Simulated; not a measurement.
**YIr2Si2 (I4/mmm): equation of state**

The task here is to estimate one member of a computed series from the others.

The COD entry's cell or inner coordinates are ideal or old and differ from later refinements, so a difference from it is no clean test against experiment.

Method: DFT PBE, scalar-relativistic, plane waves, PAW.

These runs use a low cutoff (300 eV) and a coarse mesh on purpose, to show what cheap settings give: their numbers aren't properties of the material.

## The system as given

Symmetry: I4/mmm, No. 139, tetragonal system. The conventional cell has a = 4.078 Å, b = 4.078 Å, c = 9.994 Å, α = 90.00°, β = 90.00°, γ = 90.00°. Around Y (site symmetry 4/mmm) lie 8 Si at 3.13 Å and 8 Ir at 3.22 Å. Si (site symmetry 4mm) is surrounded by 4 Ir at 2.41 Å and 1 Si at 2.43 Å and 4 Y at 3.13 Å. Ir (site symmetry -4m2) has 4 Si at 2.41 Å as nearest neighbours.

As a file:

```
CELL_PARAMETERS angstrom
-2.03875 2.03875 4.99723
2.03875 -2.03875 4.99723
2.03875 2.03875 -4.99723
ATOMIC_POSITIONS crystal
Y 0.00000 0.00000 0.00000
Si 0.37848 0.37848 0.00000
Si 0.62152 0.62152 0.00000
Ir 0.75000 0.25000 0.50000
Ir 0.25000 0.75000 0.50000
```

This cell comes from an earlier session at PBE: 16.617 Å³/atom at 0.00 GPa, on a 6×6×6 mesh.

Volume factors to run: 0.980, 1.020, 0.960, 1.040.

Set-up of the first run:

input.yaml

```yaml
crystal:
  lattice:
    - [-2.0250712059, 2.0250712059, 4.963690346]
    - [2.0250712059, -2.0250712059, 4.963690346]
    - [2.0250712059, 2.0250712059, -4.963690346]
  atoms:
    - { symbol: "Y", position: [0.0, 0.0, 0.0] }
    - { symbol: Si, position: [0.3784836293, 0.3784836293, 0.0] }
    - { symbol: Si, position: [0.6215163707, 0.6215163707, 0.0] }
    - { symbol: Ir, position: [0.75, 0.25, 0.5] }
    - { symbol: Ir, position: [0.25, 0.75, 0.5] }
basis:
  ecutwfc: 300
  ecutrho_ratio: 4
kpoints:
  mp_grid: { grid: [6, 6, 6] }
hamiltonian:
  xc: pbe
scf:
  occupations: { method: gaussian, width: 0.05 }
output:
  forces: true
  stress: true
  eigenvalues: true
relax:
  f_tol: 0.01
  max_steps: 40
  cell: { stress_tol: 0.1, fix: [volume] }
```

Command:

```bash
> dft run input.yaml --threads 1 --pin off --max-ram 2560MiB --backend cpu --events-out ev --progress --plain --runs-dir out
```

Among the steps run: Volume × 0.980; At 1.020 of the relaxed volume; At 0.960 of the relaxed volume; Scaling the volume by 1.040.

One of the session's tables, all rows but one given; the rest of the session is left out.

It belongs to the step «Energy and pressure against volume». 

```
volume (Å³/atom)  energy (meV/atom)  pressure (GPa)
          15.952              16.33            7.89
          16.285               3.54            3.71
          16.617               0.00            0.00
          16.949                  ?               ?
          17.282              14.26           -6.20
```

**Question.** Estimate the row for volume (Å³/atom) = 16.949.

Worked estimate for «energy (meV/atom)». A straight line through the neighbours (16.617, 0.00) and (17.282, 14.26) gives 0.00 + (14.26 − 0.00) × (16.949 − 16.617) / (17.282 − 16.617) = 7.12; a parabola fitted to 3 rows on both sides gives 3.56.

The run gave: energy (meV/atom): 4.06; pressure (GPa): -3.28. In «energy (meV/atom)» the line misses by +3.06 and the parabola by -0.50.

Caveats from the session: Warnings in the runs' records: cutoff below recommended.

Run times: 5 of the runs behind this (inputs of 5 atoms) needed 17 to 59 s of wall time each (median 18 s), on one thread of Arm Neoverse V2. The hosts were shared with other jobs. The program was a development build.
